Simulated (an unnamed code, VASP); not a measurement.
This is a calculation of TiNi for VASP 6.6.1.

INCAR

```
ALGO     = Fast           # electronic algorithm
EDIFF    = 1E-6           # SCF threshold, eV
ENCUT    = 520            # plane-wave cutoff, eV
GGA      = PS             # functional
ISIF     = 2              # what is computed and relaxed
ISMEAR   = -1             # smearing method
ISPIN    = 2              # spin polarisation
LASPH    = True           # aspherical terms in the spheres
LCHARG   = False          # write CHGCAR
LMAXMIX  = 4              # l up to which the mixer works
LORBIT   = 11             # projections on sites
LREAL    = False          # projectors in reciprocal space
LWAVE    = False          # write WAVECAR
MAGMOM   = 1 1            # initial moments
NBANDS   = 22             # bands
NELM     = 150            # most SCF steps
PREC     = Accurate       # precision mode
SIGMA    = 0.05           # smearing width, eV
```

Contents of KPOINTS:

```
k-points
0
Gamma
  9 9 9
```

Contents of POSCAR:

```
TiNi
1.0
    3.0466705404      0.0000000000      0.0000000000
    0.0000000000      3.0466705404      0.0000000000
    0.0000000000      0.0000000000      3.0466705404
Ni Ti
1 1
Direct
    0.0000000000      0.0000000000      0.0000000000
    0.5000000000      0.5000000000      0.5000000000
```

Potentials or basis: VASP PAW PBE potentials, release 64 (Ni, Ti_sv).

The run is started by

```console
$ cat potpaw_PBE.64/Ni/POTCAR potpaw_PBE.64/Ti_sv/POTCAR > POTCAR
$ mpirun -np 1 vasp_std > vasp.out
```

Translate it to the unnamed code. Potentials there: all-electron LAPW, scalar-relativistic.

As run (the cutoff follows the program's own potentials):

The input input.yaml:

```yaml
crystal:
  lattice:
    - [3.0466705404, 0.0, 0.0]
    - [0.0, 3.0466705404, 0.0]
    - [0.0, 0.0, 3.0466705404]
  atoms:
    - { symbol: Ni, position: [0.0, 0.0, 0.0], spin: 1.0 }
    - { symbol: Ti, position: [0.5, 0.5, 0.5], spin: 1.0 }
kpoints:
  mp_grid: { grid: [9, 9, 9] }
scf:
  occupations: { method: fermi_dirac, width: 0.05 }
hamiltonian:
  xc: pbesol
  pseudopotentials: { kind: all_electron, lapw: { basis_error: 0.0005 } }
magnetization:
  spin_polarized: true
output:
  forces: true
  stress: true
  eigenvalues: true
```

Potentials or basis: all-electron LAPW, scalar-relativistic.

The run is started by

```sh
$ dft run input.yaml --threads 2 --pin off --max-ram 6144MiB --backend cpu --events-out ev --progress --plain --runs-dir out
```

Both were run:

|  | VASP | unnamed code | unnamed code less VASP |
| --- | --- | --- | --- |
| gap on the k mesh at the Fermi level (eV) | none | none | - |
| pressure (GPa) | -11.3 | -11.4 | -0.13 |
| net moment per atom (μB) | 0.00 | 0.00 | -0.003 |

A gap of «none» marks a metal or a gap that the smearing closes. The unnamed code ran all-electron here, so the differences hold the error of VASP's frozen core and of both bases.

Caveats: the PAW data sets were made with another functional, which shifts forces and pressure a little (VASP); the starting moments weren't kept (unnamed code).

Cost of the runs:

|  | VASP | unnamed code |
| --- | --- | --- |
| wall time | not given | 14 s |
| run on | 1 core | 2 threads |
| processor | Intel Xeon Platinum 8488C (Sapphire Rapids) | Arm Neoverse V2 |
| launch command | `mpirun -np 1 vasp_std > vasp.out` | `dft run input.yaml --threads 2 --pin off --max-ram 6144MiB --backend cpu --events-out ev --progress --plain --runs-dir out` |

Each run was timed once on a shared host, so it is rough. A time includes anything else that the run computed. The unnamed code was a development build.
